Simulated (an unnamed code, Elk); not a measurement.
Ti L2,3-edge absorption of TiOs

```yaml
crystal:
  lattice:
    - [3.08000, 0.00000, 0.00000]
    - [0.00000, 3.08000, 0.00000]
    - [0.00000, 0.00000, 3.08000]
  atoms:
    - { symbol: Ti, position: [0.50000, 0.50000, 0.50000] }
    - { symbol: Os, position: [0.00000, 0.00000, 0.00000] }
```

Atoms are numbered in the order listed.

The conventional cell has a = 3.080 Å, b = 3.080 Å, c = 3.080 Å, α = 90.00°, β = 90.00°, γ = 90.00°. Ti (atom 1) has 8 Os at 2.67 Å as nearest neighbours. Around Os (atom 2) lie 8 Ti at 2.67 Å.

The cell is COD entry 1537945, as deposited and not checked against the literature; nothing was relaxed.

These are results of DFT, PBE, all-electron APW+lo, Dirac cores, scalar-relativistic bands with second-variational spin-orbit coupling (Elk 11.2.3 with local patches), not measurements.

Settings: a Γ-centred 11×11×11 k mesh, Fermi–Dirac smearing of 0.272 eV, R·Kmax = 8 on the mean sphere radius, lmax = 10, no spin polarisation; the unnamed code's LAPW agrees with Elk's plain run of this crystal in finding no gap (where the two part, Elk's levels and gaps are left out); Elk's second-variational spin–orbit coupling lacks p1/2 local orbitals, so p splittings of heavy atoms come out low, by 10 to 20 %.

The Ti 2p shell is put among the bands by a local orbital, and Im ε is summed over dipole transitions between independent particles: no core hole and no many-body shifts, Lorentzian width 0.27 eV, then smoothed by a Gaussian of σ = 0.45 eV. The mean is that of the xx, yy and zz components. Energies count from the threshold (the core level to the lowest empty state), 437 eV on the Kohn–Sham scale; measured edges lie higher. Transitions from the deeper spin–orbit partner start 5.7 eV higher, and overlap the range shown. Heights depend on the basis, and the smearing of the occupations adds weight just under the threshold. Peak positions grow less certain, by 1 to 2 eV, past some 12 eV over an onset, and fine ripples come from the finite k mesh.

Intensity scaled to 100 at the maximum of the mean:

```tsv
E − threshold (eV)	mean
-1.4	4
-0.7	7
0.0	18
0.7	51
1.4	91
2.0	99
2.7	93
3.4	74
4.1	47
4.8	32
5.5	28
6.2	34
6.9	49
7.5	58
8.2	60
8.9	56
9.6	41
10.3	29
11.0	22
11.7	21
12.4	20
13.0	20
13.7	20
14.4	22
15.1	24
15.8	24
16.5	20
17.2	15
17.9	14
```

Q: List the distinct peaks of the mean spectrum (prominence of 5 units or more within this range), on the full energy grid.

A: 1.9 eV (100), 8.2 eV (60).

Wall times with 2 atoms in the input: unnamed code, 47 s, on one thread of Arm Neoverse V2 or Intel Xeon Platinum 8488C (Sapphire Rapids), where recorded. Each time covers all that its run computed. Some hosts were shared with other jobs. The unnamed code was a development build.
